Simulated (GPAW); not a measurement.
# HgS (P3_221) in GPAW: single point with PBE

Aim: the single point of HgS with PBE.

Program: GPAW 26.7.0. These are calculated values, not measurements. Logs are shortened: lines on timing, memory, paths and dates and some standing lists are left out, and cuts for length are marked. The log counts tension as positive stress, the text compression.

**1. The crystal as given**

The structure is trigonal, space group P3_221 (No. 154). Conventional cell: a = 4.145 Å, b = 4.145 Å, c = 9.496 Å, α = 90.00°, β = 90.00°, γ = 120.00°. Hg (site symmetry 2) is surrounded by 2 S at 2.37 Å. Around S (site symmetry 2) lie 2 Hg at 2.37 Å.

Measurements of this composition are mostly on another form, of space group No. 152.

**2. Single point, PBE**

Contents of run.py:

```python
from ase import Atoms
from ase.dft.bandgap import bandgap
from ase.io import write
from ase.units import GPa
from gpaw import GPAW, PW

atoms = Atoms(['Hg', 'Hg', 'Hg', 'S', 'S', 'S'],
              cell=[[4.145, 0.0, 0.0],
                    [-2.0725, 3.5896752987, 0.0],
                    [0.0, 0.0, 9.496]],
              scaled_positions=[[0.2802, 0.2802, 0.0],
                                [0.0, 0.7198, 0.3333333333],
                                [0.7198, 0.0, 0.6666666667],
                                [0.5111, 0.5111, 0.5],
                                [0.0, 0.4889, 0.8333333333],
                                [0.4889, 0.0, 0.1666666667]],
              pbc=True)

calc = GPAW(mode=PW(450),
            xc='PBE',
            kpts={'size': (6, 6, 3), 'gamma': True},
            occupations={'name': 'fermi-dirac', 'width': 0.05},
            nbands=44,
            maxiter=120,
            txt='gpaw.txt')
atoms.calc = calc
energy = atoms.get_potential_energy()
forces = atoms.get_forces()
stress = atoms.get_stress()
calc.write('gs.gpw')
write('result.traj', atoms)
print(f'Energy: {energy:.6f} eV')
print('Forces (eV/A):')
print(forces.round(4))
print('Stress (GPa):', (stress / GPa).round(3))
print('Fermi level:', round(calc.get_fermi_level(), 4), 'eV')
print(f'Gap: {bandgap(calc)[0]:.4f} eV, direct: {bandgap(calc, direct=True)[0]:.4f} eV')
```

Potentials or basis: GPAW PAW data sets (gpaw-data 1.2.1), pw.

The run is started by

```console
$ OMP_NUM_THREADS=1 python run.py
```

gpaw.txt:

```text
__  _  _
 | _ |_)|_||  |
 |__||  | ||/\| - 26.7.0

Input parameters:
  mode=PW(ecut=450.00000000000006),
  kpts=MonkhorstPack(size=(6, 6, 3), gamma=True),
  maxiter=120,
  nbands=44,
  occupations=Occupations(name='fermi-dirac', width=0.05),
  xc=XC(name='PBE')

Diagonalizing LCAO Hamiltonian
Converting LCAO to pw mode

         S

                  Hg
               S

         Hg

                S

             Hg

Atoms  # Å, Bohr magnetons
|   | symbol |         x |        y |        z |    initial magnetic moments |
|---|--------|-----------|----------|----------|-----------------------------|
| 0 |     Hg |  0.580714 | 1.005827 | 0.000000 | ( 0.0000,  0.0000,  0.0000) |
| 1 |     Hg | -1.491785 | 2.583848 | 3.165333 | ( 0.0000,  0.0000,  0.0000) |
| 2 |     Hg |  2.983571 | 0.000000 | 6.330667 | ( 0.0000,  0.0000,  0.0000) |
| 3 |      S |  1.059255 | 1.834683 | 4.748000 | ( 0.0000,  0.0000,  0.0000) |
| 4 |      S | -1.013245 | 1.754992 | 7.913333 | ( 0.0000,  0.0000,  0.0000) |
| 5 |      S |  2.026490 | 0.000000 | 1.582667 | ( 0.0000,  0.0000,  0.0000) |

Unit cell  # Å
| periodic |         x |        y |        z |  lengths |     angles |
|----------|-----------|----------|----------|----------|------------|
|      yes |  4.145000 | 0.000000 | 0.000000 | 4.145000 |  90.000000 |
|      yes | -2.072500 | 3.589675 | 0.000000 | 4.145000 |  90.000000 |
|      yes |  0.000000 | 0.000000 | 9.496000 | 9.496000 | 120.000000 |

Number of symmetries: 2
Symmetry operations  # r_c * U_cc + t_c -> r_c
|   | kind |            matrix            |
|---|------|------------------------------|
| 0 |  E   |  1, 0, 0,  0, 1, 0,  0, 0, 1 |
| 1 |  C2  |  0, 1, 0,  1, 0, 0,  0, 0,-1 |

BZ-sampling:
  Number of BZ points: 108
  Number of IBZ points: 34

  Monkhorst-Pack size: [6, 6, 3]
  Monkhorst-Pack shift: [0.08333333333333333, 0.08333333333333333, 0.0]

K-points  # in reciprocal-cell coordinates
|     |                                coordinates |     weight |
|-----|--------------------------------------------|------------|
|   0 | (  0.00000000,   0.00000000,   0.00000000) | 0.00925926 |
|   1 | (  0.00000000,   0.00000000,   0.33333333) | 0.01851852 |
|   2 | (  0.16666667,  -0.16666667,  -0.33333333) | 0.01851852 |
|   3 | (  0.16666667,  -0.16666667,   0.00000000) | 0.01851852 |
|   4 | (  0.16666667,  -0.16666667,   0.33333333) | 0.01851852 |
|   5 | (  0.16666667,   0.00000000,  -0.33333333) | 0.03703704 |
|   6 | (  0.16666667,   0.00000000,   0.00000000) | 0.03703704 |
|   7 | (  0.16666667,   0.00000000,   0.33333333) | 0.03703704 |
|   8 | (  0.16666667,   0.16666667,   0.00000000) | 0.01851852 |
|   9 | (  0.16666667,   0.16666667,   0.33333333) | 0.03703704 |
| ... |                                            |            |
|  33 | (  0.50000000,   0.50000000,   0.33333333) | 0.01851852 |

Plane wave coefficients: 3087
Cutoff: 450.00000000000006 eV

Spin-components: 1 (collinear spins)
Bands:           44
Projectors:      33
Spin-degeneracy: 2
Datatype:        complex128

Parallelization:
  kpt:    1
  domain: 1
  band:   1

Density:
  Valence electrons: 72.0
  Components: 1
  Grid points: [21 21 48]
  Charge: 0.0  # |e|

Potential:
  Grid points: [21 21 48]

species:
  Hg:
    name:    Mercury
    Z:       80.0
    valence: 18
    core:    62
    charge:  0.0  # [|e|]
    compensation charges:
      type: gauss
      rc: 0.41  # [Å]
      lmax: 2
    cutoffs:
      filter: 2.17  # [Å]
      core: 2.06  # [Å]
    projectors
    | kind |    occ | energy [eV] | rcut [Å] |
    |------|--------|-------------|----------|
    |   6s |  2.000 |      -6.783 |    1.307 |
    |   5p |  6.000 |     -66.572 |    1.291 |
    |   6p |  0.000 |      -1.056 |    1.291 |
    |   5d | 10.000 |      -9.891 |    1.302 |
    |    s |        |      20.429 |    1.307 |
    |    d |        |      17.320 |    1.302 |

    Using partial waves for Hg as LCAO basis

  S:
    name:    Sulfur
    Z:       16.0
    valence: 6
    core:    10
    charge:  0.0  # [|e|]
    compensation charges:
      type: gauss
      rc: 0.24  # [Å]
      lmax: 2
    cutoffs:
      filter: 1.77  # [Å]
      core: 1.66  # [Å]
    projectors
    | kind |    occ | energy [eV] | rcut [Å] |
    |------|--------|-------------|----------|
    |   3s |  2.000 |     -17.254 |    0.974 |
    |   3p |  4.000 |      -7.008 |    0.979 |
    |    s |        |       9.957 |    0.974 |
    |    p |        |      20.203 |    0.979 |
    |    d |        |       0.000 |    0.900 |

    Using partial waves for S as LCAO basis

Reference energy: -1632040.195875  # eV

eigensolver:
  PPCG
  Converge bands: occupied
  niter=2

density mixing:
  MSR1-Mixer
  Pratt-step length: 0.05
  Maximum mixing coefficient: 0.75
  Old densities: 10
  SVD Regularization: 0.005
  Good broyden scale: 1.0
  Trust region scale: 1.0
  Backstep threshold: 4.0
  History deletion threshold: 6.0
  Fourier metric: weight=20.0, sigma=0.015

occupation numbers:
  Fermi-Dirac:
    width: 0.0500  # eV

poisson solver:
  ecut: 3600.0000000000005  # eV

xc functional:
  name: PBE with 2 nearest neighbor stencil

convergence criteria:
- Maximum [total energy] change in last 3 cyles: 0.0005 eV / valence electron
- Maximum integral of absolute [dens]ity change: 0.0001 electrons / valence electron
- Maximum integral of absolute [eigenst]ate change: 4e-08 eV^2 / valence electron
maximum number of iterations: 120

SCF iterations
|iter     | |      energy | eigst |  dens |
|---------|-|-------------|-------|-------|
|iter:   1| |  -17.126604 | +0.01 |       |
|iter:   2| |  -16.820048 | -1.42 | -1.27 |
|iter:   3| |  -15.735037 | -1.09 | -1.32 |
|iter:   4| |  -15.753692 | -2.17 | -1.74 |
|iter:   5| |  -15.775073 | -2.77 | -2.14 |
|iter:   6| |  -15.778274c| -3.68 | -2.88 |
|iter:   7| |  -15.778521c| -4.25 | -3.40 |
|iter:   8| |  -15.778510c| -4.75 | -3.46 |
|iter:   9| |  -15.778534c| -5.32 | -4.14c|
|iter:  10| |  -15.778535c| -6.39 | -4.68c|
|iter:  11| |  -15.778536c| -7.12 | -5.09c|
|iter:  12| |  -15.778536c| -7.51c| -5.49c|

Converged in 12 steps
Energy contributions relative to reference atoms: (reference = -1632040.195875)

Energy contributions:
  Kinetic:          86.774375
  Coulomb:         -71.721296
  Zero:             -6.335525
  External:          0.000000
  Xc:              -24.496090
  Entropy:          -0.000000
  Spinorbit:         0.000000
  ----------------------------
  Free energy:     -15.778536
  Extrapolated:    -15.778536

dipole moment: (-13.823018, -23.942170, -32.846386)  # |e|*Ang

Fermi level: 5.532
Eigenvalues  # (at kpt = [0.000, 0.000, 0.000])
| band index |      eig [eV] | occ [0-2] |
|------------|---------------|-----------|
|          0 |       -58.169 |     2.000 |
|        ... |               |           |
|         28 |         0.641 |     2.000 |
|         29 |         2.904 |     2.000 |
|         30 |         3.342 |     2.000 |
|         31 |         3.342 |     2.000 |
|         32 |         3.440 |     2.000 |
|         33 |         4.411 |     2.000 |
[... 8 lines left out ...]
|         42 |        11.389 |     0.000 |
|         43 |        11.389 |     0.000 |

Gap: 1.437 eV
Transition (v -> c):
  (s=0, k=1, n=35, [0.00, 0.00, 0.33]) -> (s=0, k=0, n=36, [0.00, 0.00, 0.00])
Direct/indirect transitions are different
Direct gap: 1.470 eV
Transition at: (s=0, k=0, n=35, [0.00, 0.00, 0.00])

Forces  # eV/Ang
|        x |        y |        z |
|----------|----------|----------|
|  0.00853 |  0.01477 |  0.00000 |  # Hg   0
|  0.00854 | -0.01481 | -0.00012 |  # Hg   1
| -0.01710 | -0.00001 |  0.00012 |  # Hg   2
| -0.23489 | -0.40684 |  0.00000 |  # S    3
| -0.23488 |  0.40681 | -0.00007 |  # S    4
|  0.46975 | -0.00000 |  0.00007 |  # S    5

Stress tensor  # eV/Ang^3
|         x |         y |         z |
|-----------|-----------|-----------|
| -0.025732 |  0.000001 | -0.000000 |
|  0.000001 | -0.025731 |  0.000000 |
| -0.000000 |  0.000000 | -0.030777 |

# Writing to gs.gpw (mode='')
```

It took 72 s on 1 thread of AMD EPYC 7R43 (Zen 3), shared host; peak memory 0.26 GiB.

What came out:

```yaml
Free_energy: -15.7785 eV
Pressure: 4.4 GPa
Largest_force: 0.470 eV/Å
Band_gap_on_the_k_mesh: 1.44 eV, indirect (least direct gap 1.47 eV)
```

Forces in eV/Å, atoms in the order of the input:
```
Hg   0.009  0.015  0.000
Hg   0.009 -0.015  0.000
Hg  -0.017  0.000  0.000
S   -0.235 -0.407  0.000
S   -0.235  0.407  0.000
S    0.470  0.000  0.000
```

Caveat: the cutoff is short for stress and forces, so pressures can be off by a GPa or more; spin-orbit coupling is left out, which moves the levels of the heavy elements; an odd mesh through Γ misses points on the zone boundary, where band edges often lie.
